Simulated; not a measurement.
Ti4P3: a ladder of calculations

Cell of run 1: a structure deposited in the COD, atoms as given.

Space group I-43d (No. 220); a = 7.4298 Å.

| site | Wyckoff | site symmetry | x | y | z |
| --- | --- | --- | --- | --- | --- |
| Ti | 16c | .3. | 0.0740 | 0.0740 | 0.0740 |
| P | 12a | -4.. | 0.3750 | 0.0000 | 0.2500 |

One atom of each set is listed; the run and its k-mesh use a cell of 14 atoms with edges of 6.43, 6.43, 6.43 Å.

Relaxed positions (PBE, cell held):

Ti (0.0691, 0.0691, 0.0691)
P (0.3750, 0.0000, 0.2500)

All runs are DFT with the program (plane waves and PAW, scalar-relativistic unless spin–orbit coupling is named, Γ-centred meshes, Fermi–Dirac smearing where given) in this cell.

Run 1: PBE, atoms as given; 420 eV, 6×6×6 k-points, smearing 0.05 eV.
Run 2: PBE, atoms relaxed; 420 eV, 6×6×6 k-points, smearing 0.05 eV.
Run 3: r2SCAN, at the relaxed atoms; 500 eV, 6×6×6 k-points, smearing 0.05 eV.

Question: What does each run give, and what moves the gradients most?

Answer: 

```
run  Ti V_zz (η)   P V_zz (η)
  1  1.39 (0.00)  2.44 (0.00)
  2  0.98 (0.00)  3.62 (0.00)
  3  1.00 (0.00)  3.59 (0.00)
```

V_zz in 10²¹ V/m². Against run 1, the gradient tensors on these sites move by at most 1.17 in run 2 (P), 1.14 in run 3 (P). Taken one at a time, the positions of the atoms (as given or relaxed) move the tensors on these sites by up to 1.17 (largest principal value of the change, on P), the functional (r2SCAN with its higher cutoff) by 0.03 (P).

In runs 1, 2, 3 there is no gap above 0.1 eV, so the gradients can move by 10 % or more with the k-mesh. In run 1 the atoms aren't at the calculated equilibrium (largest force 0.33 eV/Å).

Timing: 3 timed runs behind this (inputs of 14 atoms) took 36 to 94 s of wall time each, on one thread of Arm Neoverse V1. Launch command: `dft run input.yaml --threads 1 --pin off --max-ram 2560MiB --backend cpu --events-out ev --progress --plain --runs-dir out`. The hosts were shared with other jobs. The program was a development build.
